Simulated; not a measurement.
## Bands of Th

```
Th
1.0
     0.00000    2.54215    2.54215
     2.54215    0.00000    2.54215
     2.54215    2.54215    0.00000
Th
1
Direct
  0.00000 0.00000 0.00000
```

The cell is COD entry 9008485, as deposited and not checked against the literature; nothing was relaxed.

No spin–orbit coupling, which matters for the heavy atoms here.

All numbers below come from DFT, PBE, all-electron LAPW, scalar-relativistic.

The runs use a Γ-centred 14×14×14 k mesh, Fermi–Dirac smearing of 0.05 eV, basis error target 1 meV/atom, no spin polarisation.

Points in fractions of the reciprocal vectors of this cell: Γ (0, 0, 0), X (0.5, 0, 0.5), U (0.625, 0.25, 0.625), K (0.375, 0.375, 0.75), L (0.5, 0.5, 0.5), W (0.5, 0.25, 0.75). The path joins them by straight lines in the order Γ–X–U–K–Γ–L–W–X; legs that retrace an earlier one aren't tabulated. Energies are in eV from the Fermi level.

Problem. Is there a gap?

Solution. none: bands cross the Fermi level, a metal.

Problem. List the levels between -5 and 1 eV at the symmetry points.

Solution. 
Γ: -4.74, 0.56
X: -3.05, -2.32
U: -2.30, -0.70
K: -2.30, -0.70
L: -2.89, 0.68, 0.97 (×2)
W: -1.38, 0.08 (×2), 0.64

Cost: the run behind this took 11 s of wall time on one thread (processor not recorded). The program was a development build.
